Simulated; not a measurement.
# Fm-3m: 4 crystals compared

All 4 crystals share space group Fm-3m (No. 225) and the same kinds of sites, 2 atoms in the primitive cell. They are database entries and needn't be the stable phases. The set is a selection: crystals with an unstable lattice, a very soft shear in a metal or doubtful stress slopes were left out. Cells are relaxed by PAW under the functional.

Quantity: elastic moduli (Hill averages, relaxed ions; θ_D from sound speeds over directions). Level: r²SCAN, all-electron LAPW, scalar-relativistic.

```csv
crystal,cell (conventional),k mesh,smearing (eV),B (GPa),G (GPa),C11 (GPa),C44 (GPa),ν,θ_D (K)
BaO,a = 5.544 Å,8×8×8,none,?,?,?,?,?,?
LaP,a = 6.071 Å,14×14×14,0.10,75.9,47.4,168,36.8,0.241,330
LuP,a = 5.520 Å,16×16×16,0.05,93.5,73.0,225,59.5,0.190,354
MgS,a = 5.203 Å,8×8×8,none,79.7,57.5,151,60.3,0.209,588
```

Task: What did the calculation give for BaO?

Result: B = 75.8 GPa, G = 37.3 GPa, C11 = 131 GPa, C44 = 34.6 GPa, ν = 0.289, θ_D = 299 K.

Caveats: the gap is closed or tiny at this level, so small that the run used smearing; responses move with mesh and smearing (LaP); responses of metals move with mesh and smearing (LuP).

Time and hardware: 4 timed runs behind this (r2SCAN elastic-constant; inputs of 2 atoms) took 70 s to 9.5 min of wall time each, on one thread of Arm Neoverse V1 or Intel Xeon 6975P-C (Granite Rapids). The hosts were shared with other jobs. The program was a development build.
